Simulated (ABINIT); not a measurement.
Runs of ABINIT 10.8.3 (patched build) on TiS. It takes space group P-6m2 (No. 187, hexagonal). Conventional cell: a = 3.267 Å, b = 3.267 Å, c = 3.217 Å, α = 90.00°, β = 90.00°, γ = 120.00°. Ti (site symmetry -6m2) has 6 S at 2.48 Å as nearest neighbours. S (site symmetry -6m2) is surrounded by 6 Ti at 2.48 Å. The cell comes from a database or a generator and needn't be the stable form of this composition.

```csv
potentials or basis,cutoff (eV),fine-grid cutoff,gap on the mesh (eV),pressure (GPa)
PseudoDojo NC SR PBE v0.5 stringent,1143,-,none,0.2
SG15 NC PBE v1.2,816,-,none,(a)
PseudoDojo NC SR PBE v0.4.1 standard,1143,-,none,0.2
SPMS NC PBE v1.0,816,-,none,0.2
PseudoDojo NC SR PBE v0.4 stringent,1143,-,none,0.2
JTH PAW PBE v2.0,544,1088.46 eV,none,0.3
PseudoDojo NC SR PBE v0.5 standard,1143,-,none,0.2
```

Alike in all rows: task single point; level PBE; no spin polarisation; cell as given; k mesh 9 × 9 × 8; smearing fermi-dirac 0.05 eV.

Estimate the missing entries.

(a) 0.5.

A gap of «none» marks a metal or a gap under the smearing width.

Run times: 7 timed runs behind this (PBE single point; inputs of 2 atoms) took 39 s to 1.8 min of wall time each (median 1.7 min), on one thread of Arm Neoverse N1. Launch command: `abinit run.abi > log 2>&1`. The hosts were shared with other jobs, which can slow a run.
